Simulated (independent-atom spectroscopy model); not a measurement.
Simulated without chemical shifts from Dirac-Slater cross sections, dipole angular factors and TPP-2M paths; analyser transmission is flat. The TPP-2M gap parameter is set to 0, which shortens the paths if the solid is an insulator. Listed are full shells bound by more than 14 eV, with kinetic energy above 150 eV and area above 1 % of the strongest (a doublet is listed only if both partners pass the cuts on binding and kinetic energy, and then whole if its stronger partner passes 1 %); Auger lines and the 2s levels of N, O and F are left out, and shallow levels are bands in real solids. Conditions: photon energy 1253.6 eV, 54.7° between source and analyser; density 4.666 g/cm³.

**Question.** Every element of the compound shows at least one peak. Which elements are present, and in what ratio?

```tsv
binding energy (eV)	relative intensity
30.5	2.0
32.1	16.4
32.6	7.3
33.3	11.4
58.7	3.8
63.5	3.6
95.6	21.6
153.2	6.0
453.8	34.6
460.2	17.7
528.2	100.0
532.0	9.0
537.5	68.2
560.9	16.9
766.4	37.9
812.7	16.7
940.0	9.4
1070.8	20.8
```

In this model the signal per atom, relative to the largest, is 0.208 for the peak at 1070.8, 1.00 for the peak at 528.2, 0.346 for the peak at 453.8, 0.179 for the peak at 532.0.

**Answer.** Na₂Ti₂Sb₂O. Assignments: 30.5 Na 2p, 32.1 Sb 4d5/2, 32.6 Ti 3p, 33.3 Sb 4d3/2, 58.7 Ti 3s, 63.5 Na 2s, 95.6 Sb 4p, 153.2 Sb 4s, 453.8 Ti 2p3/2, 460.2 Ti 2p1/2, 528.2 Sb 3d5/2, 532.0 O 1s, 537.5 Sb 3d3/2, 560.9 Ti 2s, 766.4 Sb 3p3/2, 812.7 Sb 3p1/2, 940.0 Sb 3s, 1070.8 Na 1s. Intensity over signal per atom gives Na 20.8/0.208 ≈ 100, Sb 100.0/1.00 ≈ 100, Ti 34.6/0.346 ≈ 100, O 9.0/0.179 ≈ 50, in the ratio 2 : 2 : 2 : 1.
